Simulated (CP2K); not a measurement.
Here is a CP2K 2026.2 calculation.

File bac2_scf.inp:

```
&GLOBAL
  PROJECT bac2_scf
  RUN_TYPE ENERGY_FORCE
  PRINT_LEVEL LOW
&END GLOBAL
&FORCE_EVAL
  METHOD QS
  STRESS_TENSOR ANALYTICAL
  &DFT
    BASIS_SET_FILE_NAME BASIS_MOLOPT_UZH
    POTENTIAL_FILE_NAME POTENTIAL_UZH
    &MGRID
      CUTOFF 450
      REL_CUTOFF 60
      NGRIDS 4
    &END MGRID
    &QS
      METHOD GPW
      EPS_DEFAULT 1.0E-9
    &END QS
    &KPOINTS
      SCHEME MONKHORST-PACK 9 9 9
      GAMMA_CENTERED T
      SYMMETRY T
      SYMMETRY_BACKEND SPGLIB
    &END KPOINTS
    &SCF
      SCF_GUESS ATOMIC
      EPS_SCF 1.0E-6
      MAX_SCF 100
      ADDED_MOS 12
      CHOLESKY OFF
      EPS_EIGVAL 1.0E-7
      &DIAGONALIZATION ON
        ALGORITHM STANDARD
      &END DIAGONALIZATION
      &MIXING ON
        METHOD BROYDEN_MIXING
        ALPHA 0.4
        BETA 1.5
        NBUFFER 8
      &END MIXING
      &SMEAR ON
        METHOD FERMI_DIRAC
        ELECTRONIC_TEMPERATURE 580.23
      &END SMEAR
    &END SCF
    &XC
      &XC_FUNCTIONAL
        &GGA_X_PBE_SOL
        &END GGA_X_PBE_SOL
        &GGA_C_PBE_SOL
        &END GGA_C_PBE_SOL
      &END XC_FUNCTIONAL
    &END XC
    &PRINT
      &KPOINTS ON
      &END KPOINTS
      &MULLIKEN ON
      &END MULLIKEN
      &MO ON
        ENERGIES T
        OCCUPATION_NUMBERS T
        &EACH
          QS_SCF 0
        &END EACH
        ADD_LAST NUMERIC
      &END MO
      &LOWDIN ON
      &END LOWDIN
      &HIRSHFELD ON
        SHAPE_FUNCTION DENSITY
      &END HIRSHFELD
    &END PRINT
  &END DFT
  &SUBSYS
    &CELL
      A 4.7875410141 0.0000000000 0.0000000000
      B 0.7307571385 4.7314419542 0.0000000000
      C -2.7591490763 -2.3657209771 3.1162492832
      PERIODIC XYZ
    &END CELL
    &COORD
      Ba  0.0000000000 0.0000000000 0.0000000000
      C   2.2790129906 1.9540476755 0.0000000000
      C   3.2392851620 2.7773942787 0.0000000000
    &END COORD
    &KIND Ba
      BASIS_SET DZVP-MOLOPT-PBE-GTH-q10
      POTENTIAL GTH-PBE-q10
    &END KIND
    &KIND C
      BASIS_SET DZVP-MOLOPT-PBE-GTH-q4
      POTENTIAL GTH-PBE-q4
    &END KIND
    &PRINT
      &ATOMIC_COORDINATES ON
      &END ATOMIC_COORDINATES
      &CELL ON
      &END CELL
    &END PRINT
  &END SUBSYS
  &PRINT
    &FORCES ON
    &END FORCES
    &STRESS_TENSOR ON
    &END STRESS_TENSOR
  &END PRINT
&END FORCE_EVAL
```

Potentials or basis: POTENTIAL_UZH Ba GTH-PBE-q10, C GTH-PBE-q4; DZVP-MOLOPT-PBE-GTH basis.

The run is started by

```console
$ OMP_NUM_THREADS=1 cp2k.psmp -i bac2_scf.inp -o bac2_scf.out
```

Q: Estimate the largest force.

A: 0.459 eV/Å.

Q: What does it give for the band gap on the k mesh?

A: 1.44 eV, indirect (least direct gap 2.24 eV).

Q: Estimate the Hirshfeld charges.

A: Ba +0.44; C -0.22 e.

Stress tensor (GPa, compression positive):
```
-0.79  0.43  0.00
 0.43 -0.93  0.00
 0.00  0.00 -1.29
```

Caveat: the potentials were made for another functional, which shifts forces and pressure; spin-orbit coupling is left out, which moves the levels of the heavy elements; an odd mesh through Γ misses points on the zone boundary, where band edges often lie; the basis of atomic orbitals isn't converged, which shifts pressures, moduli and gaps. A hybrid or GW would open this gap; PBEsol tends to underestimate it.

The PBEsol single point behind this (3 atoms in its input) took 42 s of wall time on one thread of Arm Neoverse V1. The host was shared, so the time is rough.
